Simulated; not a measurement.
## YSe: single point with revPBE+D3(BJ)+U

The system is YSe.

```xyz
2
Lattice="0.0000 2.8890 2.8890 2.8890 0.0000 2.8890 2.8890 2.8890 0.0000" Properties=species:S:1:pos:R:3 pbc="T T T"
Y     2.8890    2.8890    2.8890
Se    0.0000    0.0000    0.0000
```

The cell isn't the ideal one: volume scaled by 1.04.

| Quantity | Value |
| --- | --- |
| Program | unnamed code |
| Task | single point |
| Functional | revPBE |
| Dispersion | D3(BJ) |
| Potentials or basis | all-electron LAPW, scalar-relativistic |
| Cutoff | 196 eV (chosen from the basis error) |
| Basis error allowed | 0.001 eV/atom |
| k mesh | 8 × 8 × 8 |
| Occupations | fermi-dirac, width 0.15 eV |
| Spin | no spin polarisation |
| Hubbard terms | Y d U = 6 eV |

The pressure is 4.0 GPa and the band gap on the k mesh is none (metal or under the smearing width).

Levels at points of the mesh, in eV from the Fermi level:
```csv
k point,band 22,band 23,band 24,band 25,band 26,band 27,band 28,band 29,band 30,band 31
"(0.00, 0.00, 0.00)",-16.01,-4.02,-4.02,-4.02,-0.58,0.03,0.03,0.03,0.95,0.95
"(0.00, 0.00, -0.50)",-15.00,-7.55,-5.29,-5.29,0.40,2.11,2.33,2.33,4.24,4.24
"(0.00, -0.50, -0.50)",-14.94,-6.58,-4.93,-4.93,-1.78,1.13,1.97,3.13,3.15,3.15
```

Wall time 3.5 s on 1 thread of AMD EPYC 9R45 96-Core Processor (Zen 5), on a shared host, peak memory 0.36 GiB.

Caveat: U is the effective U less J, on atomic orbitals that reach past the spheres; U without spin polarisation on a metal has little footing; pairwise dispersion overbinds metals, which lowers pressure and volume.
